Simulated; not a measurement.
Rough cost of magnetic runs on FeNi (R-3m), 1 thread of Arm Neoverse V2, on a shared host.

```
Fe Ni
1.0
     1.25793    0.72627    4.13165
    -1.25793    0.72627    4.13165
     0.00000   -1.45254    4.13165
Fe Ni
1 1
Direct
  0.00000 0.00000 0.00000
  0.50000 0.50000 0.50000
```

```
                                 run  functional, mesh  k points solved  bands  iterations  wall time (s)  peak memory (GiB)
    PAW: field of 200 T on the spins  r²SCAN, 15×15×15              344     23          25            100               0.64
      PAW: total moment held at 0 μB  r²SCAN, 15×15×15              344     21          14             27               0.58
          LAPW: no spin polarisation  r²SCAN, 15×15×15              344     21          14            110                1.1
           PAW: no spin polarisation  r²SCAN, 15×15×15              344     21          12             29               0.49
   PAW: total moment held at 3.17 μB  r²SCAN, 15×15×15              344     23          16             63               0.64
   PAW: total moment held at 0.71 μB  r²SCAN, 15×15×15              344     22          28            120               0.63
  LAPW: total moment held at 4.05 μB  r²SCAN, 15×15×15              344     24          13            180                1.7
AE-PAW: total moment held at 4.58 μB  r²SCAN, 15×15×15              344     24          19            150                1.6
   PAW: total moment held at 4.05 μB  r²SCAN, 15×15×15              344     24          14             62               0.66
```

**Question.** Roughly how much dearer is an iteration by LAPW than by PAW among the runs with the first row's mesh and spin treatment (collinear)?

**Answer.** About 3 times (medians of wall time over iterations; times from a shared host are rough).
